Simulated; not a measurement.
Here is a calculation.

The input input:

```
crystal:
  lattice:
    - [4.16, 0.0, 0.0]
    - [-2.08, 3.6026656797, 0.0]
    - [0.0, 0.0, 6.82]
  atoms:
    - { symbol: I, position: [0.6666666667, 0.3333333333, 0.75] }
    - { symbol: I, position: [0.3333333333, 0.6666666667, 0.25] }
    - { symbol: Mn, position: [0.0, 0.0, 0.0], spin: 4.0 }
hamiltonian:
  xc: { exchange: pbe, correlation: pbe, exx: { coeff: 0.25, omega: 0.4 } }
  pseudopotentials: { kind: paw }
magnetization:
  spin_polarized: true
kpoints:
  mp_grid: { grid: [4, 4, 2] }
scf:
  occupations: { method: fermi_dirac, width: 0.05 }
output:
  forces: true
  stress: true
  eigenvalues: true
  write_density: true
  write_potential: true
  elf: true
  volumetric_format: npy
```

Problem. Estimate the pressure.

Solution. -0.1 GPa.

Problem. What does it give for the largest force?

Solution. 0.341 eV/Å.

Problem. Predict the absolute moment.

Solution. 5.01 μB per cell.

Forces on the atoms (eV/Å):
```
I    0.000  0.000  0.341
I    0.000  0.000 -0.341
Mn   0.000  0.000  0.000
```

Caveat: the k mesh is coarse (spacing up to 0.46 Å⁻¹), so the values aren't converged, least of all with exact exchange; the magnetic or orbital state may not be the lowest; spin-orbit coupling is left out, which moves the levels of the heavy elements; the cell's inner coordinates are idealised or old, which leaves forces on the atoms; the PAW data sets come from PBE, with cores solved anew for the run's functional, which leaves a small shift of forces and pressure; the thresholds are loose for stress.

Cost: a run of the calculation behind this (3 atoms in its input) took 38 s on 2 threads of Arm Neoverse V2, with a peak memory of 1 GiB. Command: `dft run input.yaml --threads 2 --pin off --max-ram 5632MiB --backend cpu --events-out ev --progress --plain --runs-dir out`. The host was shared, so the time is rough. The program was a development build.
